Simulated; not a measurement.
## CoPdO₂ (R-3m), symmetry broken, then relaxed

Method: DFT PBE, scalar-relativistic, plane waves, PAW. Cutoff 420 eV, Γ-centred 12×12×12 k-points, Gaussian smearing of 0.15 eV. No spin polarisation. A magnetic state may lie lower. Energies are free energies at this smearing, counted from the undisturbed cell; pressure is positive in compression.

Reference structure (relaxed at this level; it needn't be the usual structure):

```yaml
crystal:
  lattice:
    - [1.43106, 0.82622, 5.94557]
    - [-1.43106, 0.82622, 5.94557]
    - [0.00000, -1.65244, 5.94557]
  atoms:
    - { symbol: Co, position: [0.50000, 0.50000, 0.50000] }
    - { symbol: Pd, position: [0.00000, 0.00000, 0.00000] }
    - { symbol: O, position: [0.11284, 0.11284, 0.11284] }
    - { symbol: O, position: [0.88716, 0.88716, 0.88716] }
```

The atoms are displaced (Å, in the unstrained cell):

```
atom ux uy uz
 Co1   0.022  -0.013   0.023
 Pd2  -0.009  -0.003  -0.020
  O3  -0.023  -0.012  -0.012
  O4   0.010   0.027   0.009
```

The cell is strained by (-0.0544, -0.0827, 0.0330, 0.0061, -0.1455, -0.0789) (xx, yy, zz, yz, xz, xy; engineering shear). The atoms are then relaxed in that fixed cell.

**Question.** How much of the energy do the atoms recover?

**Answer.** The disturbance cost 241.2 meV/atom, and 200.4 meV/atom remain in the strained cell. The final space group reads P-1 (tolerance 0.05 Å).

Final structure:

```
Co Pd O
1.0
     0.88816    0.71970    6.03994
    -1.81829    0.83263    6.24812
    -0.36727   -1.49764    6.13643
Co Pd O
1 1 2
Direct
  0.50002 0.50000 0.49998
  0.99994 0.00002 0.00004
  0.07660 0.13477 0.11714
  0.92344 0.86521 0.88284
```

The relaxation, step by step (energy from the first step):

| step | ΔE (meV/atom) | largest force component (eV/Å) | pressure (GPa) |
| --- | --- | --- | --- |
| 1 | 0.0 | 1.764 | n/a |
| 2 | -25.9 | 1.091 | n/a |
| 3 | -40.5 | 0.128 | n/a |
| 4 | -40.8 | 0.008 | n/a |
| 5 | -40.8 | 0.008 | n/a |

Frames along the relaxation (Å, eV/Å):

```xyz
4
Lattice="0.888 0.720 6.040 -1.818 0.833 6.248 -0.367 -1.498 6.136" Properties=species:S:1:pos:R:3:forces:R:3 pbc="T T T" step=1
Co   -0.629    0.015    9.234   -1.112    0.800   -1.026
Pd   -0.007   -0.002   -0.020    0.015    0.063    0.349
O    -0.167   -0.004    2.069   -0.641   -0.273   -1.087
O    -1.143    0.073   16.355    1.739   -0.591    1.764
4
Lattice="0.888 0.720 6.040 -1.818 0.833 6.248 -0.367 -1.498 6.136" Properties=species:S:1:pos:R:3:forces:R:3 pbc="T T T" step=2
Co   -0.638    0.015    9.224   -0.726    0.501   -0.544
Pd    0.005    0.009   -0.008   -0.047   -0.011    0.124
O    -0.189   -0.010    2.047   -0.319   -0.139   -0.582
O    -1.124    0.068   16.373    1.091   -0.351    1.001
4
Lattice="0.888 0.720 6.040 -1.818 0.833 6.248 -0.367 -1.498 6.136" Properties=species:S:1:pos:R:3:forces:R:3 pbc="T T T" step=3
Co   -0.643    0.025    9.214   -0.109    0.128   -0.115
Pd   -0.008   -0.001    0.000    0.040    0.016    0.004
O    -0.213   -0.009    2.022   -0.048   -0.029    0.049
O    -1.082    0.067   16.401    0.117   -0.115    0.062
4
Lattice="0.888 0.720 6.040 -1.818 0.833 6.248 -0.367 -1.498 6.136" Properties=species:S:1:pos:R:3:forces:R:3 pbc="T T T" step=4
Co   -0.649    0.027    9.212    0.000   -0.001    0.000
Pd    0.000    0.000    0.000    0.001    0.000    0.000
O    -0.220   -0.008    2.024    0.004   -0.003   -0.008
O    -1.077    0.063   16.401   -0.005    0.004    0.008
4
Lattice="0.888 0.720 6.040 -1.818 0.833 6.248 -0.367 -1.498 6.136" Properties=species:S:1:pos:R:3:forces:R:3 pbc="T T T" step=5
Co   -0.649    0.027    9.212    0.000   -0.001    0.000
Pd    0.000    0.000    0.000    0.001    0.000    0.000
O    -0.220   -0.008    2.024    0.004   -0.003   -0.008
O    -1.077    0.063   16.401   -0.005    0.004    0.008
```

Cost: 3 runs of about 3 core-minutes in all, on AMD EPYC 9R45 (Zen 5) (shared hosts).